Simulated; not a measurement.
# HfSeS: energies, forces and stress near the listed structure

A set of self-consistent runs on HfSeS under further strains and shifts, to map its energy surface near the listed cell.

Method: DFT PBEsol, scalar-relativistic, plane waves, PAW.

## Step 1: Starting point

The structure is trigonal, space group P3m1 (No. 156). The conventional cell has a = 3.702 Å, b = 3.702 Å, c = 6.283 Å, α = 90.00°, β = 90.00°, γ = 120.00°. Hf (site symmetry 3m) has 3 S at 2.54 Å and 3 Se at 2.67 Å as nearest neighbours. Around Se (site symmetry 3m) lie 3 Hf at 2.67 Å. S (site symmetry 3m) is surrounded by 3 Hf at 2.54 Å.

As a file:

```
CELL_PARAMETERS angstrom
3.70204 0.00000 0.00000
-1.85102 3.20606 0.00000
0.00000 0.00000 6.28316
ATOMIC_POSITIONS crystal
Hf 0.66667 0.33333 0.98812
Se 0.00000 0.00000 0.24248
S 0.33333 0.66667 0.76939
```

The structure comes from the Materials Project (structure only).

## Step 2: A distortion of lower symmetry

What differs from the listed cell: strain xx, yy, zz, yz, xz, xy = +0.8, +1.2, -1.3, -1.2, -2.0, -0.4 %; atoms moved by 0.25 Å root mean square, at most 0.30 Å.

input.yaml reads:

```yaml
crystal:
  lattice:
    - [3.7317311324, -0.0137345712, -0.0740408153]
    - [-1.8777600538, 3.252363189, -9.6009e-06]
    - [-0.1256632258, -0.0725705129, 6.2027996578]
  atoms:
    - { symbol: Hf, position: [0.7541377454, 0.3770688677, 1.0066572702] }
    - { symbol: Se, position: [-0.0293020707, -0.0146510354, 0.2570637584] }
    - { symbol: S, position: [0.2751643253, 0.6375821676, 0.7362789714] }
basis:
  ecutwfc: 420
kpoints:
  mp_grid: { grid: [9, 9, 6] }
hamiltonian:
  xc: pbesol
scf:
  occupations: { method: gaussian, width: 0.02 }
output:
  forces: true
  stress: true
  eigenvalues: true
```

The run is started by

```
$ dft run input.yaml --threads 1 --pin off --max-ram 1331MiB --backend cpu --events-out ev --progress --plain --runs-dir out
```

## Step 3: A distortion of lower symmetry

input.yaml reads:

```yaml
crystal:
  lattice:
    - [3.648324154, 0.0269508568, -0.0370204077]
    - [-1.8008219503, 3.1191029943, 1.12298e-05]
    - [-0.0628316129, -0.0362538406, 6.195134201]
  atoms:
    - { symbol: Hf, position: [0.6469310294, 0.3234655097, 0.9859842901] }
    - { symbol: Se, position: [-0.0785608079, -0.0392804039, 0.2596545918] }
    - { symbol: S, position: [0.4316297784, 0.7158148942, 0.7543611182] }
basis:
  ecutwfc: 420
kpoints:
  mp_grid: { grid: [9, 9, 6] }
hamiltonian:
  xc: pbesol
scf:
  occupations: { method: gaussian, width: 0.02 }
output:
  forces: true
  stress: true
  eigenvalues: true
```

## Step 4: A distortion that keeps the symmetry

input.yaml reads:

```yaml
crystal:
  lattice:
    - [3.8773694162, 0.0, 0.0]
    - [-1.938684708, 3.3579004143, 0.0]
    - [0.0, 0.0, 6.3922369707]
  atoms:
    - { symbol: Hf, position: [0.66666667, 0.33333333, 0.9552508221] }
    - { symbol: Se, position: [0.0, 0.0, 0.252243831] }
    - { symbol: S, position: [0.33333333, 0.66666667, 0.7925053468] }
basis:
  ecutwfc: 420
kpoints:
  mp_grid: { grid: [9, 9, 6] }
hamiltonian:
  xc: pbesol
scf:
  occupations: { method: gaussian, width: 0.02 }
output:
  forces: true
  stress: true
  eigenvalues: true
```

What does the calculation give? Wanted: for each run, case; energy; pressure; largest force.

**Answer**, as computed:

| step | case | energy (meV/atom) | pressure (GPa) | largest force (eV/Å) | gap on the mesh (eV) |
| --- | --- | --- | --- | --- | --- |
| 2 | a distortion of lower symmetry | +0.0 | -4.3 | 2.59 | 1.35 |
| 3 | a distortion of lower symmetry | -18.7 | 1.7 | 1.68 | 0.24 |
| 4 | a distortion that keeps the symmetry | +60.0 | -6.1 | 3.35 | 0.61 |

Energies are counted from step 2, with the smearing taken to zero. 

**Reading.** Among the distorted cells of the listed formula and level the largest force, 3.35 eV/Å, acts on Hf1 in step 4. Among the distorted cells of the listed formula and level the gap runs from 0.24 eV to 1.35 eV. These runs have no spin-orbit coupling; with Hf it would split and shift bands.

The gaps are Kohn-Sham values of a semilocal functional, not quasiparticle or optical gaps. Such gaps usually fall short of the measured ones.

Time and hardware: 3 timed runs behind this (PBEsol single point; inputs of 3 atoms) took 17 to 58 s of wall time each, on one thread (processor not recorded). The program was a development build.
